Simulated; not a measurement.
Runs of the program on CrIr3. Symmetry: Pm-3m, No. 221, cubic system. The conventional cell has a = 3.814 Å, b = 3.814 Å, c = 3.814 Å, α = 90.00°, β = 90.00°, γ = 90.00°. Ir (site symmetry 4/mmm) has 8 Ir at 2.70 Å and 4 Cr at 2.70 Å as nearest neighbours. Cr (site symmetry m-3m) has 12 Ir at 2.70 Å as nearest neighbours. The cell comes from a database or a generator and needn't be the stable form of this composition.

```tsv
task	level	cutoff (eV)	basis error allowed	pressure (GPa)	moment (μB)
band structure	LDA	266	0.002 eV/atom	(a)	1.07
band structure	PBEsol	266	0.002 eV/atom	-9.5	1.09
single point	PBEsol	287	0.001 eV/atom	-9.5	1.09
band structure	r2SCAN	266	0.002 eV/atom	-1.9	1.20
```

Alike in all rows: potentials or basis all-electron LAPW, scalar-relativistic; spin collinear, ferromagnetic start; cell as given; k mesh 7 × 7 × 7; smearing fermi-dirac 0.05 eV.

Fill in the values left out.

(a) -15.9.

Not every run made on this cell is shown here.

Time and hardware: 4 timed runs behind this (inputs of 4 atoms) needed 15 to 95 s of wall time each, on 4 threads of AMD EPYC (Zen 3) or Intel Xeon 6975P-C (Granite Rapids). The hosts were shared, and the program was a development build.
